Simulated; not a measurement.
# CaNi3 under changes of volume

One of the cells (14.297 Å³/atom); the others are scaled copies at fixed shape and fractional positions:

```
Ni Ca
1.0
     2.48857    1.43678    7.99706
    -2.48857    1.43678    7.99706
     0.00000   -2.87355    7.99706
Ni Ca
9 3
Direct
  0.50000 0.50000 0.50000
  0.33253 0.33253 0.33253
  0.66747 0.66747 0.66747
  0.58020 0.08266 0.58020
  0.58020 0.58020 0.08266
  0.08266 0.58020 0.58020
  0.41980 0.91734 0.41980
  0.41980 0.41980 0.91734
  0.91734 0.41980 0.41980
  0.00000 0.00000 0.00000
  0.14031 0.14031 0.14031
  0.85969 0.85969 0.85969
```

The cell is a database's computed one.

| Quantity | Value |
| --- | --- |
| Program | unnamed code |
| Functional | PBE |
| Dispersion | D4 |
| Potentials or basis | built-in PAW |
| Cutoff | 420 eV (not typed: the program's choice for these potentials) |
| k mesh | 6 × 6 × 6 |
| Occupations | fermi-dirac, width 0.05 eV |
| Spin | collinear spin, ferromagnetic start |
| Starting moments | [1.0, 1.0, 1.0, 1.0, 1.0, 1.0, 1.0, 1.0, 1.0, 0.0, 0.0, 0.0] μB |

```tsv
volume (Å³/atom)	energy over the lowest point (meV/atom)	pressure (GPa)	moment (μB per cell)	largest force (eV/Å)
13.439	?	?	?	?
13.725	5.87	4.3	2.19	0.101
14.011	0.64	1.6	2.28	0.053
14.297	0.00	-0.8	2.35	0.032
14.583	3.45	-3.0	2.43	0.040
14.869	10.56	-4.9	2.50	0.070
15.155	20.90	-6.6	2.58	0.101
```

Question: What does the run at 13.439 Å³/atom give?

Answer: Energy over the lowest point 16.25 meV/atom; pressure 7.4 GPa; moment 2.10 μB per cell; largest force 0.156 eV/Å.

Worked out: A Birch-Murnaghan fit of order 3 (a polynomial in V^(-2/3)) to the other rows has its minimum at 14.20 Å³/atom with B0 = V·E''(V) = 118 GPa and B' = 4.7 at fixed shape and positions, which overstates the stiffness. It gives 16.27 meV/atom at 13.439 Å³/atom, against the run's 16.25, and -dE/dV = 7.4 GPa, against 7.4. A straight line through the other rows of the moment, of slope 0.269 μB per Å³/atom, extrapolates to 2.12 μB, against the run's 2.10.

Energies are extrapolated to zero smearing.

Caveats: pairwise dispersion overbinds metals, which lowers pressure and volume.

Timing: 7 timed runs behind this (PBE+D4 single point; inputs of 12 atoms) took 96 s to 2.4 min of wall time each (median 1.7 min), on 2 threads of Arm Neoverse V1. Launch command: `dft run input.yaml --threads 2 --pin off --max-ram 5120MiB --backend cpu --events-out ev --progress --plain --runs-dir out`. The hosts were shared, and the program was a development build.
